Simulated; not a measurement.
Method: DFT PBE, scalar-relativistic, plane waves, PAW. Settings: cutoff 420 eV, Γ-centred meshes spaced at most about 0.3 Å⁻¹, and about 0.25 Å⁻¹ or finer for metals (2π included), Gaussian smearing. No spin polarisation in the final relaxations.

These are static total energies at zero pressure.

Compare these two cells of Zn2SeS, each relaxed at this level.

A.

```yaml
crystal:
  lattice:
    - [-1.74139, 3.48860, 4.43889]
    - [1.74139, -3.48860, 4.43889]
    - [1.74139, 3.48860, -4.43889]
  atoms:
    - { symbol: Zn, position: [0.26325, 0.00000, 0.26325] }
    - { symbol: Zn, position: [0.73675, 0.00000, 0.73675] }
    - { symbol: Se, position: [0.00000, 0.50000, 0.50000] }
    - { symbol: S, position: [0.50000, 0.50000, 0.00000] }
```

B.

```yaml
crystal:
  lattice:
    - [1.89018, -5.35039, 0.00000]
    - [1.89018, 5.35039, 0.00000]
    - [0.00000, 0.00000, 7.47251]
  atoms:
    - { symbol: Zn, position: [0.50000, 0.50000, 0.78514] }
    - { symbol: Zn, position: [0.50000, 0.50000, 0.21486] }
    - { symbol: Se, position: [0.00000, 0.00000, 0.00000] }
    - { symbol: S, position: [0.50000, 0.50000, 0.50000] }
```

**Question.** Which would you expect to be lower, and how large is the difference?

**Answer.** A is lower, by 120 meV/atom. A has space group Immm (No. 71), 27.0 Å³/atom and no gap on its mesh; B has space group Cmmm (No. 65), 37.8 Å³/atom and no gap. Counting S or Se atoms around Zn (for each partner element, those within 1.25 times its shortest distance or 1.15 times the sum of covalent radii, where it is the nearest in units of that sum or under 1.3), A has Zn 4 and B has Zn 3. In A, Zn has 2 S at 2.40 Å and 2 Se at 2.53 Å; Se has 4 Zn at 2.53 Å; around S lie 4 Zn at 2.40 Å. In B, Zn has 1 S at 2.13 Å and 2 Se at 2.48 Å; Se has 4 Zn at 2.48 Å; around S lie 2 Zn at 2.13 Å. Both come from invented guesses. A third cell relaxed alike, in P-4m2 (a Materials Project cell), lies 0.54 eV/atom below the lower of the two.

No dispersion correction is applied, so the spacing and binding between layers, chains or molecules are poorly described (Immm, Cmmm), and this can change margins and order among such cells. The zero gap of Cmmm may come from the functional, which often closes small gaps. Cells relaxed within their symmetry can be saddle points.

Timing: 3 of the runs behind this (PBE cell relaxation; inputs of 4 atoms) took 53 s to 3.8 min of wall time each, on one thread of AMD EPYC 7R43 (Zen 3). Launch command: `dft run input.yaml --threads 1 --pin off --max-ram 2560MiB --backend cpu --events-out ev --progress --plain --runs-dir out`. The hosts were shared, so the times are rough. The program was a development build.
